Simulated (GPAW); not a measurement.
Set up this calculation in GPAW 26.7.0, as an ASE script.

| Quantity | Value |
| --- | --- |
| Task | single point |
| Functional | LDA |
| Potentials or basis | PAW data sets generated in the run's folder for this functional |
| Cutoff | 500 eV |
| Basis | pw |
| k mesh | 6 × 6 × 3 |
| Occupations | fermi-dirac, width 0.05 eV |
| Spin | no spin polarisation |
| Hubbard terms | Pt d U = 6.2 eV |
| Maxiter | 120 |
| Convergence | default |

The structure of PtS lies in POSCAR:

```
PtS
1.0
    3.4944617300      0.0000000000      0.0000000000
    0.0000000000      3.4944617300      0.0000000000
    0.0000000000      0.0000000000      6.1162938900
Pt S
2 2
Direct
    0.0000000000      0.5000000000      0.0000000000
    0.5000000000      0.0000000000      0.5000000000
    0.0000000000      0.0000000000      0.2500000000
    0.0000000000      0.0000000000      0.7500000000
```

The cell comes from a database or a generator and needn't be the stable form of this composition.

One way to write it, as run:

run.py

```python
from ase.dft.bandgap import bandgap
from ase.io import read, write
from ase.units import GPa
from gpaw import GPAW, PW, setup_paths

setup_paths.insert(0, '.')

atoms = read('POSCAR')

calc = GPAW(mode=PW(500),
            xc='LDA',
            kpts={'size': (6, 6, 3), 'gamma': True},
            occupations={'name': 'fermi-dirac', 'width': 0.05},
            setups={'Pt': ':d,6.2'},
            nbands=39,
            maxiter=120,
            txt='gpaw.txt')
atoms.calc = calc
energy = atoms.get_potential_energy()
forces = atoms.get_forces()
stress = atoms.get_stress()
calc.write('gs.gpw')
write('result.traj', atoms)
print(f'Energy: {energy:.6f} eV')
print('Forces (eV/A):')
print(forces.round(4))
print('Stress (GPa):', (stress / GPa).round(3))
print('Fermi level:', round(calc.get_fermi_level(), 4), 'eV')
print(f'Gap: {bandgap(calc)[0]:.4f} eV, direct: {bandgap(calc, direct=True)[0]:.4f} eV')
```

Potentials or basis: PAW data sets generated in the run's folder for this functional, pw.

The run is started by

```console
$ gpaw-setup -f LDA Pt S
$ OMP_NUM_THREADS=1 python run.py
```

Results of the run:

```json
{
  "Pressure": "-5.0 GPa",
  "Band gap on the k mesh": "1.80 eV, indirect (least direct gap 2.20 eV)"
}
```

Caveat: the cutoff is short for stress and forces, so pressures can be off by a GPa or more; spin-orbit coupling is left out, which moves the levels of the heavy elements; an odd mesh through Γ misses points on the zone boundary, where band edges often lie.

Run time: 39 s on 1 thread of Arm Neoverse V2, with other jobs on the host, peak memory 0.21 GiB.
